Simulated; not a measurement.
## NbRh: the effect of functional

Crystal: NbRh.

```
Rh Nb
1.0
     2.78398    0.00000    0.00000
     0.00000    2.78398    0.00000
     0.00000    0.00000    3.73124
Rh Nb
1 1
Direct
  0.50000 0.50000 0.50000
  0.00000 0.00000 0.00000
```

The cell isn't the ideal one: volume scaled by 0.94.

Alike in all runs:

- Program: an electronic-structure code
- Task: single point
- Potentials or basis: built-in PAW
- k mesh: 9 × 9 × 7
- Occupations: fermi-dirac, width 0.05 eV
- Spin: no spin polarisation

```csv
functional,cutoff,pressure (GPa)
LDA,420 eV (not typed: the program's choice for these potentials),10.4
PBEsol,420 eV (not typed: the program's choice for these potentials),?
r2SCAN,500 eV (not typed: the program's choice for these potentials),21.4
```

What does the run with functional PBEsol give?

Pressure 15.9 GPa.

Caveats: the PAW data sets come from PBE, with cores solved anew for the run's functional, which leaves a small shift of forces and pressure.

Runs at the PBE level aren't shown here.

Wall-clock times with 2 atoms in the input: LDA single point, 1.8 s; PBEsol single point, 1.9 s; r2SCAN single point, 3.5 s. They ran on 2 threads of AMD EPYC (Zen 3). This isn't a like-for-like benchmark. The hosts were shared with other jobs. The program was a development build.
